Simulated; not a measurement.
# EuS (Fm-3m): a series of runs

Aim: see how the results for EuS move with the level of theory and the settings. Levels: PBE, r2SCAN50. Tasks: elastic constants, phonons, band structure.

Everything below comes from runs of the program. Logs are shortened: lines on timing, memory, paths and dates and some standing lists are left out, and cuts for length are marked.

**Measured values to compare with.**

From “Crystal-field mediated electronic transitions of EuS up to 35 GPa”, 2022, pmc:8786971, for a powder of EuS at 300 K: band gap 1.72 eV (optical).

The results are compared with them further down.

### Step 1. The crystal as given

The structure is cubic, space group Fm-3m (No. 225). Conventional cell: a = 5.957 Å, b = 5.957 Å, c = 5.957 Å, α = 90.00°, β = 90.00°, γ = 90.00°. Around Eu (site symmetry m-3m) lie 6 S at 2.98 Å. S (site symmetry m-3m) has 6 Eu at 2.98 Å as nearest neighbours.

### Step 2. Elastic constants, PBE, collinear spin, ferromagnetic start

Contents of input.yaml:

```yaml
crystal:
  lattice:
    - [0.0, 2.9785, 2.9785]
    - [2.9785, 0.0, 2.9785]
    - [2.9785, 2.9785, 0.0]
  atoms:
    - { symbol: Eu, position: [0.0, 0.0, 0.0], spin: 7.0 }
    - { symbol: S, position: [0.5, 0.5, 0.5] }
hamiltonian:
  xc: pbe
  pseudopotentials: { kind: paw }
magnetization:
  spin_polarized: true
kpoints:
  mp_grid: { grid: [6, 6, 6] }
scf:
  occupations: { method: fermi_dirac, width: 0.05 }
output:
  forces: true
  stress: true
elastic:
  mode: relaxed_ion
  stencil: two_point
```

Potentials or basis: built-in PAW.

The run is started by

```console
$ dft run input.yaml --threads 2 --pin off --max-ram 5632MiB --backend cpu --events-out ev --progress --plain --runs-dir out
```

Log:

```text
Warning: RAYON_NUM_THREADS=2 ignored (pool sized by the plan → 2); use --threads N
Engine: dft, aarch64-unknown-linux-gnu
Pseudopotentials: kind: paw
Pseudopotential: Eu, paw, valence charge 17, recommended cutoff 420 eV (normal), Eu.paw
Pseudopotential: S, paw, valence charge 6, recommended cutoff 420 eV (normal), S.paw
Functional definition: PBE
  parameter kappa = 0.804
  parameter beta = 0.06672455060314922
  exchange = pbe_x(kappa = kappa, mu = beta*pi^2/3)
  correlation = pbe_c(beta = beta)
Crystal: 2 atoms, lattice volume = 52.847 Å³
Basis set: ecut = 420 eV, 1037 PW (Γ), exchange–correlation on 60×60×60 points (8 copies of the dense FFT grid, shifted against one another)
Bands: 19, of which v1, the nominal top of the filled ones, is band 12 counted from 1 (11 counted from 0)
Symmetry: 48 space group operations
Space group: Fm-3m (ITA 225), of the structure as read, at distance tolerance 3.8e-5 Å
Magnetic group: BNS 225.116 (UNI 1618), of the structure as read, at distance tolerance 3.8e-5 Å
k-points: 16 of 216
Non-local potential: Eu, projectors of the file, l = 0: 3, l = 1: 2, l = 2: 2, l = 3: 3
Non-local potential: S, projectors of the file, l = 0: 2, l = 1: 2, l = 2: 2
PAW form: soft (Blöchl's): semilocal exchange-correlation on the pseudo side does not see the compensation charge
PAW one-centre angular grid: Eu, 590 points (default); XC on 64 Gauss nodes
PAW one-centre angular grid: S, 110 points (default); XC on 64 Gauss nodes
Initial density: superposition of atomic densities (chi_scale 0.1, normalization cell)
Starting moments: Σ|m| = 7 μB on 1 of 2 sites
Initial wavefunctions: pseudopotential atomic-orbital guess
Functional: x = pbe(κ = 0.804, μ = 0.2195149727645171), c = pbe(β = 0.06672455060314922)
SCF 1 converged in 12 iterations: F = -9672.895031 eV  dr2 = 8.34e-9
a single point of the input's cell can leave the moments in the input for a lower state (scf.lower_state_search): this run first made a single point of its cell. This run's own SCFs start from the density of the state that the single point found, with the moments in the input. The single point stayed on the moments in the input.
Initial density: read from a saved state, or passed on in memory by an earlier SCF of this step, an earlier step, the calling program or the single point that the run made first
Stability of the state it starts from, as read at its close in the collinear treatment: not read negative (Ritz values of 1 − χ₀K, real part plus size of imaginary part, from 0.70 to 0.75, by its mixing steps under the symmetry group of the SCF that read it); its run was given moments
Starting moments: Σ|m| = 7 μB on 1 of 2 sites; this step starts from the density that it was given
iter 1 solved again at ethr=1.70e-8 eV; its pass at ethr=3.10e-3 eV (dr2=3.92e-6 eV) is discarded
SCF iter   1: F=—  HF=-9672.895031 eV  |F-HF|=—  |Δ(HF+E_count)|=         —  Δρ=1.72e-6 (↑1.72e-6 ↓6.92e-7)  dr2=1.88e-9  dr2_m=3.21e-10  M=6.974 μB ∫|m|=7.105 μB  β_m=0.65  ethr=1.70e-8  ⟨swp⟩=3.9  Hψ=5127  notcnv=0
preconditioner: auto → none  [insulator: Δε(μ)=0.123 eV  Ē_g=11.590 eV  σ=0.050 eV  W_gap=0.54  n_scr=14 (ndim 8)  ℏωp=23.4 eV  f_vac=0.000  D(μ)=0.92/eV (n_scr^D=0)  ε∞_Penn≈5.1]
SCF iter   2: F=—  HF=-9672.895031 eV  |F-HF|=—  |Δ(HF+E_count)|=   1.28e-7  Δρ=1.78e-6 (↑1.78e-6 ↓4.30e-7)  dr2=2.13e-9  dr2_m=3.01e-10  M=6.974 μB ∫|m|=7.105 μB  β_m=0.30  ethr=8.17e-12  ⟨swp⟩=3.0  Hψ=1172  notcnv=0
SCF iter   3: F=—  HF=-9672.895031 eV  |F-HF|=—  |Δ(HF+E_count)|=   1.48e-9  Δρ=3.73e-7 (↑3.73e-7 ↓3.69e-7)  dr2=2.56e-10  dr2_m=5.31e-12  M=6.974 μB ∫|m|=7.105 μB  β_m=0.65  ethr=8.17e-12  ⟨swp⟩=2.0  Hψ=923  notcnv=0
SCF iter   4: F=—  HF=-9672.895031 eV  |F-HF|=—  |Δ(HF+E_count)|=   1.08e-9  Δρ=6.43e-7 (↑6.43e-7 ↓8.33e-8)  dr2=1.87e-10  dr2_m=5.76e-11  M=6.974 μB ∫|m|=7.105 μB  β_m=0.66  ethr=1.11e-12  ⟨swp⟩=2.0  Hψ=900  notcnv=0
SCF iter   5: F=—  HF=-9672.895031 eV  |F-HF|=—  |Δ(HF+E_count)|=    0.00e0  Δρ=2.26e-7 (↑2.26e-7 ↓3.54e-8)  dr2=1.90e-11  dr2_m=7.58e-12  M=6.974 μB ∫|m|=7.105 μB  β_m=0.83  ethr=8.12e-13 (applied; sched 1.00e-12)  ⟨swp⟩=2.3  Hψ=911  notcnv=0
SCF iter   6: F=—  HF=-9672.895031 eV  |F-HF|=—  |Δ(HF+E_count)|=  2.55e-11  Δρ=2.25e-8 (↑2.25e-8 ↓2.13e-8)  dr2=7.09e-13  dr2_m=6.38e-14  M=6.974 μB ∫|m|=7.105 μB  β_m=0.77  ethr=8.25e-14 (applied; sched 1.00e-12)  ⟨swp⟩=2.1  Hψ=975  notcnv=0
SCF iter   7: F=—  HF=-9672.895031 eV  |F-HF|=—  |Δ(HF+E_count)|=    0.00e0  Δρ=2.88e-8 (↑2.88e-8 ↓1.47e-8)  dr2=5.62e-13  dr2_m=1.62e-13  M=6.974 μB ∫|m|=7.105 μB  β_m=0.84  ethr=3.08e-15 (applied; sched 1.00e-12)  ⟨swp⟩=2.8  Hψ=999  notcnv=0
SCF iter   8: F=—  HF=-9672.895031 eV  |F-HF|=—  |Δ(HF+E_count)|=  1.82e-12  Δρ=5.53e-9 (↑5.53e-9 ↓3.90e-9)  dr2=2.27e-14  dr2_m=3.22e-15  M=6.974 μB ∫|m|=7.105 μB  β_m=0.86  ethr=2.45e-15 (applied; sched 1.00e-12)  ⟨swp⟩=2.5  Hψ=901  notcnv=0
SCF iter   9: F=-9672.895031 eV  HF=-9672.895031 eV  |F-HF|=3.64e-12  |Δ(HF+E_count)|=    0.00e0  Δρ=8.29e-9 (↑8.29e-9 ↓2.32e-9)  dr2=3.68e-14  dr2_m=6.55e-15  M=6.974 μB ∫|m|=7.105 μB  ethr=1.00e-12  ⟨swp⟩=2.6  Hψ=2047  notcnv=0
[... 45 lines left out ...]
SCF 5 converged in 9 iterations: F = -9672.895012 eV  dr2 = 7.47e-14
iter 1 solved again at ethr=1.00e-12 eV; its pass at ethr=3.10e-3 eV (dr2=7.86e-11 eV) is discarded
SCF iter   1: F=—  HF=-9672.895012 eV  |F-HF|=—  |Δ(HF+E_count)|=         —  Δρ=8.88e-7 (↑8.49e-7 ↓8.88e-7)  dr2=7.25e-11  dr2_m=2.46e-10  M=6.974 μB ∫|m|=7.105 μB  β_m=0.30  ethr=1.00e-12  ⟨swp⟩=3.8  Hψ=10492  notcnv=0  defer=85
SCF iter   2: F=—  HF=-9672.895012 eV  |F-HF|=—  |Δ(HF+E_count)|=   2.92e-9  Δρ=6.26e-7 (↑5.85e-7 ↓6.26e-7)  dr2=1.85e-11  dr2_m=1.22e-10  M=6.974 μB ∫|m|=7.105 μB  β_m=0.49  ethr=3.15e-13 (applied; sched 1.00e-12)  ⟨swp⟩=2.1  Hψ=2655  notcnv=0  defer=93
SCF iter   3: F=—  HF=-9672.895012 eV  |F-HF|=—  |Δ(HF+E_count)|=   2.39e-9  Δρ=6.01e-7 (↑6.01e-7 ↓2.78e-7)  dr2=1.69e-10  dr2_m=5.68e-11  M=6.974 μB ∫|m|=7.105 μB  β_m=0.40  ethr=8.04e-14 (applied; sched 1.00e-12)  ⟨swp⟩=2.0  Hψ=2724  notcnv=0  defer=93
SCF iter   4: F=—  HF=-9672.895012 eV  |F-HF|=—  |Δ(HF+E_count)|=  4.40e-10  Δρ=4.48e-8 (↑4.48e-8 ↓2.42e-8)  dr2=6.62e-13  dr2_m=4.28e-13  M=6.974 μB ∫|m|=7.105 μB  β_m=0.44  ethr=7.34e-13 (applied; sched 1.00e-12)  ⟨swp⟩=2.0  Hψ=2434  notcnv=0  defer=91
SCF iter   5: F=-9672.895012 eV  HF=-9672.895012 eV  |F-HF|=1.82e-12  |Δ(HF+E_count)|=  2.73e-11  Δρ=1.39e-8 (↑1.39e-8 ↓8.67e-9)  dr2=3.07e-14  dr2_m=5.16e-14  M=6.974 μB ∫|m|=7.105 μB  ethr=1.00e-12  ⟨swp⟩=3.4  Hψ=6592  notcnv=0
SCF 6 converged in 5 iterations: F = -9672.895012 eV  dr2 = 3.07e-14
SCF converged after 9 iterations
Magnetization: 6.9739 μB (14.9870 up, 8.0130 down)
Absolute magnetization: 7.1053 μB (∫|ρ↑−ρ↓|, with the PAW one-centre terms)
Spin contamination: 0.0108 ħ² per cell (⟨S²⟩ above its minimum at these occupations)
Per-site moments (μB) at R_I (Å): [(6.755474395616051, 1.22863125), (-0.05943759410314956, 1.22863125)]
Free energy (F): -9672.895031 eV
Harris-Foulkes:  -9672.895031 eV  (|F-HF|=3.64e-12)
Internal energy: -9672.884220 eV  (E = F + TS)
E sigma→0 (E₀):  -9672.889626 eV
Entropy (-TS):   -0.010811 eV (-5.405 meV/atom)
Fermi energy:    10.318609 eV
--- Per-component energies (eV) ---
  E_band       = -7.909188
  E_kinetic    = 460.226190
  E_local      = -2149.401670  (includes V_loc(G=0)·N_el)
  E_nonlocal   = 499.160886
  E_hartree    = 850.034658
  E_xc         = -276.272173
  E_vxc        = -292.807768  (∫ρ·V_xc dr)
  E_paw        = -6986.987431  (= ΣΔE_a)
  E_vpaw       = -225.156134  (= ΣTr[D̂ρ^β])
  E_aug_tail   = 0.000002  (compensation charges beyond the density's cutoff)
  E_ewald      = -2069.644683
  E_smearing   = -0.010811  (= −TS)
  E_closure    = -0.000000  (closes the sum)
  Σ components = -9672.895031   (vs F -9672.895031, Δ=0.00e0)
--- Forces (eV/Å), atoms counted from 1 ---
  atom   1  Eu    -0.00000000     0.00000000    -0.00000000
  atom   2  S      0.00000000    -0.00000000     0.00000000
  max |Σ_I F_I| component: 7.72e-30 eV/Å
--- Stress (GPa, compression-positive) ---
       -2.541101       0.000000       0.000000
       -0.000000      -2.541101      -0.000000
        0.000000       0.000000      -2.541101
  P = ⅓ Tr σ = -2.5411 GPa (-25.411 kbar)
--- Band table (eV; the first three rows and the last of 32) ---
  k-point 0 ↑: bands = ["-31.1387", "-9.8393", "-9.8393", "-9.8393", "-3.1211", "7.5767", "7.5767", "7.5767", "9.8897", "10.0468", "10.0468", "10.0468", "10.3652", "10.3652", "10.3652", "11.1754", "11.4347", "11.4347", "11.4347"]
  k-point 1 ↑: bands = ["-31.1355", "-9.9263", "-9.8455", "-9.8455", "-2.9189", "6.7081", "7.2478", "7.2478", "9.8780", "10.0000", "10.0000", "10.0480", "10.1374", "10.1720", "10.1720", "11.5590", "11.9286", "11.9286", "12.5080"]
  k-point 2 ↑: bands = ["-31.1291", "-10.0906", "-9.8579", "-9.8579", "-2.5022", "5.4839", "6.7182", "6.7182", "9.8712", "9.9396", "9.9396", "10.0373", "10.0373", "10.0459", "10.0501", "12.2056", "13.0835", "13.0835", "14.0909"]
  k-point 15 ↓: bands = ["-28.0452", "-7.7919", "-7.6957", "-7.6929", "-2.5991", "6.6148", "6.6771", "7.0098", "11.4137", "13.7300", "14.4026", "14.5523", "14.5525", "14.5996", "14.7296", "14.9084", "14.9160", "15.1809", "15.5271"]
--- Elastic constants: 2 strain directions × 2 members + reference (group order 48) ---
  dense FFT box of the reference and of every strained cell: 30×30×30
  strains applied: 11, 23; error gains: componentwise 1.00 (the most a stress slope's error grows in a printed constant), spectral 1.73 (1 for all six strains in a standard setting)
  C = ∂σ_k/∂η_j (tension-positive GPa; Voigt order 11 22 33 23 13 12):
       104.227      9.461      9.461     -0.000     -0.000      0.000
         9.461    104.227      9.461      0.000     -0.000     -0.000
         9.461      9.461    104.227     -0.000      0.000      0.000
        -0.000      0.000      0.000     28.442     -0.000      0.000
         0.000     -0.000      0.000      0.000     28.442      0.000
        -0.000      0.000     -0.000     -0.000     -0.000     28.442
  reference stress σ⁰ (GPa):      2.541      2.541      2.541      0.000     -0.000      0.000
  C* (energy form; C + prestress term) asymmetry max|C*_kj − C*_jk| = 3.553e-15 GPa — a small one proves nothing (zero by symmetry where the batch's group is 432, −43m or m−3m); a large one is finite-difference/SCF noise where every solve meets its electron count
  moduli (Voigt/Reuss/Hill, GPa): K = 41.05/41.05/41.05   G = 36.02/33.86/34.94   E = 81.65   ν = 0.168
  mechanically stable: yes (min eigenvalue of sym C = 28.44 GPa)
  strain η (Voigt 11):  stress-route row diagonal C_11 = 104.23 GPa, energy-path curvature d²(F+E_count+ΔE)/dδ²/Ω₀ = 104.29 GPa
         δ    σ_11 (GPa)             F (eV)   n_scf  n_hpsi   n_pw
    -2.000e-3       2.3297       -9672.8966362      10   27633   1052   relax 0 steps, max|allowed force component| 6.51e-30 eV/Å
     2.000e-3       2.7466       -9672.8932855       7   22275   1056   relax 0 steps, max|allowed force component| 2.37e-30 eV/Å
  strain η (Voigt 23):  stress-route row diagonal C_44 = 28.44 GPa, energy-path curvature d²(F+E_count+ΔE)/dδ²/Ω₀ = 27.26 GPa
         δ    σ_23 (GPa)             F (eV)   n_scf  n_hpsi   n_pw
    -2.000e-3      -0.0569       -9672.8950119       9   35253   1056   relax 0 steps, max|allowed force component| 2.76e-30 eV/Å
     2.000e-3       0.0569       -9672.8950119       5   26843   1056   relax 0 steps, max|allowed force component| 2.21e-29 eV/Å
```

Run time: 15 s. Hardware: 2 threads of Arm Neoverse V1, shared host; peak memory 0.4 GiB.

What came out:

```yaml
Free_energy: -9672.8950 eV
Pressure: -2.5 GPa
Band_gap_on_the_k_mesh: none (metal or under the smearing width)
Net_moment: 6.97 μB per cell
Absolute_moment: 7.11 μB per cell
Site_moments: Eu +6.76; S -0.06 μB
Elastic_constants_C11_C12_C44: 104, 9, 28 GPa
Voigt_bulk_modulus: 41 GPa
```

Levels at points of the mesh, in eV from the Fermi level:
Spin up:
```csv
k point,band 13,band 14,band 15,band 16,band 17,band 18
"(0.00, 0.00, 0.00)",0.05,0.05,0.05,0.86,1.12,1.12
"(0.00, 0.00, -0.50)",-0.31,-0.28,-0.27,2.97,3.26,3.68
"(0.00, -0.50, -0.50)",-0.33,-0.29,-0.10,-0.10,3.11,3.28
```
Spin down:
| k point | band 5 | band 6 | band 7 | band 8 | band 9 | band 10 | band 11 | band 12 |
| --- | --- | --- | --- | --- | --- | --- | --- | --- |
| (0.00, 0.00, 0.00) | -13.43 | -2.59 | -2.59 | -2.59 | 1.45 | 1.88 | 1.88 | 1.88 |
| (0.00, 0.00, -0.50) | -12.47 | -5.10 | -3.72 | -3.72 | 2.85 | 4.00 | 4.00 | 4.08 |
| (0.00, -0.50, -0.50) | -13.10 | -3.72 | -2.94 | -2.94 | -0.12 | 3.95 | 3.99 | 4.15 |

Elastic tensor in Voigt notation (GPa, in the Cartesian axes of the cell as first typed):
```
104   9   9   0   0   0
  9 104   9   0   0   0
  9   9 104   0   0   0
  0   0   0  28   0   0
  0   0   0   0  28   0
  0   0   0   0   0  28
```

Caveat: elastic constants of metals need much finer meshes, so these are rough; spin-orbit coupling is left out, which moves the levels of the heavy elements; a cell with one magnetic atom can't hold antiferromagnetic order, which such compounds often take; without U or exact exchange the f levels are misplaced, which can close gaps and shift moments and volumes. The state reached can hang on the start; a lower one may exist.

(Part 1 of 2 ends here.)
